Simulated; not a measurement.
# TaP (I4_1/amd): zero-pressure volume and bulk modulus with rPW86-PBE + rVV10

An exercise on one series of results from a longer session: the logs are not shown, and one member is left open.

Method: DFT rPW86-PBE + rVV10, scalar-relativistic, plane waves, PAW.

1 further run of the same task is left out (set aside as unsound or not needed). Runs told in other sessions of the task aren't counted.

**The system as given**

Symmetry: I4_1/amd, No. 141, tetragonal system. Conventional cell: a = 3.495 Å, b = 3.495 Å, c = 10.340 Å, α = 90.00°, β = 90.00°, γ = 90.00°. Around Ta (site symmetry -4m2) lie 4 P at 2.47 Å. P (site symmetry -4m2) is surrounded by 4 Ta at 2.47 Å.

Structure file:

```
CELL_PARAMETERS angstrom
-1.74748 1.74748 5.17010
1.74748 -1.74748 5.17010
1.74748 1.74748 -5.17010
ATOMIC_POSITIONS crystal
Ta 0.00000 0.00000 0.00000
Ta 0.75000 0.25000 0.50000
P 0.50000 0.50000 0.00000
P 0.25000 0.75000 0.50000
```

An earlier run on this cell at PBE gave 2.07 GPa at 15.788 Å³/atom (10×10×10 mesh), metallic.

Set-up of the first run:

Contents of input.yaml:

```yaml
crystal:
  lattice:
    - [-1.7474786266, 1.7474786266, 5.1700954201]
    - [1.7474786266, -1.7474786266, 5.1700954201]
    - [1.7474786266, 1.7474786266, -5.1700954201]
  atoms:
    - { symbol: Ta, position: [0.0, 0.0, 0.0] }
    - { symbol: Ta, position: [0.75, 0.25, 0.5] }
    - { symbol: P, position: [0.5, 0.5, 0.0] }
    - { symbol: P, position: [0.25, 0.75, 0.5] }
basis:
  ecutwfc: 420
  ecutrho_ratio: 4
kpoints:
  mp_grid: { grid: [10, 10, 10] }
hamiltonian:
  xc: { exchange: rpw86, correlation: pbe }
  dispersion: rvv10
scf:
  occupations: { method: gaussian, width: 0.05 }
output:
  forces: true
  stress: true
  eigenvalues: true
relax:
  f_tol: 0.02
  max_steps: 40
  cell: { stress_tol: 0.2, fix: [volume] }
```

Run with:

```sh
> dft run input.yaml --threads 4 --pin off --max-ram 8192MiB --backend cpu --events-out ev --progress --plain --runs-dir out
```

Steps of the session up to this table: At the given cell; Stepping to 16.423 Å³/atom; Stepping to 16.409 Å³/atom; Volume × 0.98 of the new zero; Volume × 1.02 of the new zero; Volume × 0.96 of the new zero; Volume × 1.04 of the new zero.

One table of the session follows, with a row left open; its other results are not shown here.

It belongs to the step «Energy and pressure against volume». 

| volume (Å³/atom) | energy (meV/atom) | pressure (GPa) |
| --- | --- | --- |
| 15.753 | 12.55 | 6.41 |
| 16.081 | ? | ? |
| 16.409 | 0.00 | 0.02 |
| 16.737 | 2.79 | -2.64 |
| 17.066 | 10.61 | -4.89 |

**Question.** Estimate the row for volume (Å³/atom) = 16.081.

Worked estimate for «energy (meV/atom)». A straight line through the neighbours (15.753, 12.55) and (16.409, 0.00) gives 12.55 + (0.00 − 12.55) × (16.081 − 15.753) / (16.409 − 15.753) = 6.28; a parabola fitted to 3 rows on both sides gives 3.25.

**Answer.** energy (meV/atom): 3.01; pressure (GPa): 3.02. In «energy (meV/atom)» the line misses by +3.27 and the parabola by +0.24.

Cost: 8 of the runs behind this (inputs of 4 atoms) needed 5.8 to 11 s of wall time each (median 10 s), on 4 threads of Arm Neoverse V2. Of these: PBE fixed-volume relaxation, 11 s. The hosts were shared, and the program was a development build.
